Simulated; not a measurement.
**InGaP2: pressure against volume**

InGaP2, R3m, a = 4.053 Å, c = 19.936 Å. The structure is a Materials Project entry; whether it is the stable form wasn't checked. The program: PBE, PAW, 420 eV, Γ-centred 12×12×12 mesh on 4 atoms, Gaussian smearing 0.02 eV; no spin polarisation. Shape and atoms are relaxed at each volume; pressure is positive in compression.

```
V (Å³/atom) P (GPa)
     22.220     4.69
     22.929     2.15
     23.638     0.01
     24.347        ?
     25.056    -3.34
```

Task: Take V0 = 23.638 Å³/atom, count pressures from its P0 = 0.01 GPa, fit the third-order Birch–Murnaghan form to the other rows, and predict the missing pressure.

Result: With the Eulerian strain f = ½[(V0/V)^(2/3) − 1] and y = (P − P0)/[3f(1 + 2f)^(5/2)], the form is the line y = B0 + 1.5 B0 (B0′ − 4) f. Rows (f, y): 0.02105, 66.8; 0.01025, 66.2; -0.01905, 64.6. Means f = 0.004083, y = 65.867; Σ(Δf)² = 0.0008610, ΣΔfΔy = 0.04719; the slope is their ratio. y = 65.64 + 54.81 f GPa, so B0 = 65.6 GPa and B0′ = 4 + 2 × (54.81)/(3 × 65.64) = 4.56. At V = 24.347, f = -0.00975, y = 65.11 and P = -1.80 GPa. The run gave -1.81 GPa, so the fit is 0.01 GPa too high, a small miss on the scale of the series.

Wall-clock times with 4 atoms in the input, where recorded: PBE cell relaxation, 58 s on 2 threads; PBE fixed-volume relaxation (4 runs), 2.2 to 4 min each on one thread. They ran on various AMD EPYC, Arm Neoverse and Intel Xeon processors. Each time covers all that its run computed. The hosts were shared with other jobs. The program was a development build.
